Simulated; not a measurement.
CrSiTe3:

```
CELL_PARAMETERS angstrom
3.41526 1.97180 7.25768
-3.41526 1.97180 7.25768
0.00000 -3.94360 7.25768
ATOMIC_POSITIONS crystal
Te 0.43975 0.07765 0.72118
Te 0.07765 0.72118 0.43975
Te 0.72118 0.43975 0.07765
Te 0.27882 0.56025 0.92235
Te 0.92235 0.27882 0.56025
Te 0.56025 0.92235 0.27882
Cr 0.66619 0.66619 0.66619
Cr 0.33381 0.33381 0.33381
Si 0.05220 0.05220 0.05220
Si 0.94780 0.94780 0.94780
```

The cell is a database's computed one.

Program: an electronic-structure code. Alike in all runs: task band structure; potentials or basis all-electron LAPW, scalar-relativistic; spin collinear, ferromagnetic start; cell as given; k mesh 5 × 5 × 5; cutoff (eV) 228; smearing fermi-dirac 0.05 eV; basis error allowed 0.002 eV/atom.

Task: Order these runs on this cell by their pressure, lowest first.
A. level PBEsol
B. level r2SCAN
C. level LDA

Result: C (-3.6 GPa), A (-2.0 GPa), B (0.0 GPa).

Caveats: only a ferromagnetic start was run, and an antiferromagnetic order may lie lower in energy.

Runs at the PBE level aren't shown here.

Wall times with 10 atoms in the input: PBEsol band structure, 43 s; LDA band structure, 47 s; r2SCAN band structure, 51 s. They ran on 8 threads of Intel Xeon 6975P-C (Granite Rapids). This isn't a like-for-like benchmark. The hosts were shared with other jobs. The program was a development build.
